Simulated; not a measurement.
## A series in volume scale on SiO₂

Results calculated with an electronic-structure code, not measured. Periodic Kohn-Sham DFT of a crystal at fixed atoms, scaled to volume_scale times the given cell; pressure positive in compression, energy less spherical unpolarised free atoms, largest_vzz the field gradient of largest size among the nuclei.

The cell before it is scaled or strained (space group I-42d, No. 122):
```
CELL_PARAMETERS angstrom
-2.37410 2.37410 3.74400
2.37410 -2.37410 3.74400
2.37410 2.37410 -3.74400
ATOMIC_POSITIONS crystal
Si 0.00000 0.00000 0.00000
Si 0.75000 0.25000 0.50000
O 0.99838 0.62500 0.87338
O 0.37500 0.24838 0.37338
O 0.75162 0.12500 0.12662
O 0.87500 0.00162 0.62662
```

Settings of every row: method all-electron PAW; functional PBE; relativity scalar; k mesh 7x7x7; filling fermi-dirac; smearing width 0.03 eV; nucleus gaussian.

Atom start moment: 0 on all atoms.

| row | volume scale | V (Å³/atom) | pressure (GPa) | largest V_zz (1e21 V/m^2) |
| --- | --- | --- | --- | --- |
| 1 | 0.94 | 13.224 | ? | ? |
| 2 | 0.96 | 13.506 | 11.252 | 8.07 |
| 3 | 0.98 | 13.786 | 7.188 | 8.383 |
| 4 | 0.99 | 13.928 | 5.303 | 8.536 |
| 5 | 1 | 14.068 | 3.512 | 8.687 |
| 6 | 1.01 | 14.208 | 1.808 | 8.837 |
| 7 | 1.02 | 14.348 | 0.187 | 8.984 |
| 8 | 1.04 | 14.631 | -2.818 | 9.272 |
| 9 | 1.06 | 14.911 | -5.534 | 9.553 |

Question: what pressure and largest V_zz should row 1 give?

Worked fit of pressure. Take u = (V_r/V)^(2/3) − 1 with V_r = 14.138 Å³ an atom, which is twice the finite (Eulerian) strain; such expansions in the strain, on which the Birch-Murnaghan equation of state is built, carry the rest volume and the bulk modulus. The shown rows have u = 0.03096, 0.01695, 0.01003, 0.00331, -0.00329, -0.00978, -0.02259, -0.03487. Least squares give pressure = 2.649 + 257.399 × u + 656.58 × u² GPa; a straight line predicts inner rows, each left out in turn, worse (root mean square 0.21 against 0.011 GPa). The rows lie off it by 0.005, -0.013, 0.006, 0.004, -0.001, -0.007, 0.013, -0.006 (root mean square 0.0079 GPa). The pressure vanishes at u = -0.0106, or V = 14.37 Å³ an atom, and there the bulk modulus at fixed shape and fractions is B = −V dP/dV = (2/3)(1 + u) dP/du = 161 GPa. Letting shape and atoms relax would as a rule lower it, by much in layered, chain or molecular crystals. The withheld row has u = 0.04556, so the fit gives 2.649 + 257.399 × (0.04556) + 656.58 × (0.04556)² = 15.739 GPa.

The calculation gave 15.747 GPa. The fit lies 0.008 GPa (0.038 % of the column's range) below it; its largest miss of a shown row is 0.013 GPa. This row lies beyond the range of the fit.

Worked fit of largest V_zz. Take t = volume scale − 1. The shown rows have t = -0.04, -0.02, -0.01, 0, 0.01, 0.02, 0.04, 0.06. Least squares give largest V_zz = 8.6873 + 15.029 × t − 10.07 × t² 1e21 V/m^2; a straight line predicts inner rows, each left out in turn, worse (root mean square 0.0076 against 0.00038 1e21 V/m^2). All shown rows lie on it to the printed digit. The withheld row has t = -0.06, so the fit gives 8.6873 + 15.029 × (-0.06) − 10.07 × (-0.06)² = 7.749 1e21 V/m^2.

The calculation gave 7.748 1e21 V/m^2. The fit lies 0.001 1e21 V/m^2 (0.055 % of the column's range) above it, one unit of the last digit. This row lies beyond the range of the fit.

Cost: 9 timed runs behind this (inputs of 6 atoms) took 19 to 65 s of wall time each (median 23 s), on 2 threads of Arm Neoverse V1 or Intel Xeon Platinum 8223CL (Skylake/Cascade Lake). Launch command: `dft run input.yaml --threads 2 --pin off --max-ram 6144MiB --backend cpu --events-out ev --progress --plain --runs-dir out`. The hosts were shared, so the times are rough. The program was a development build.
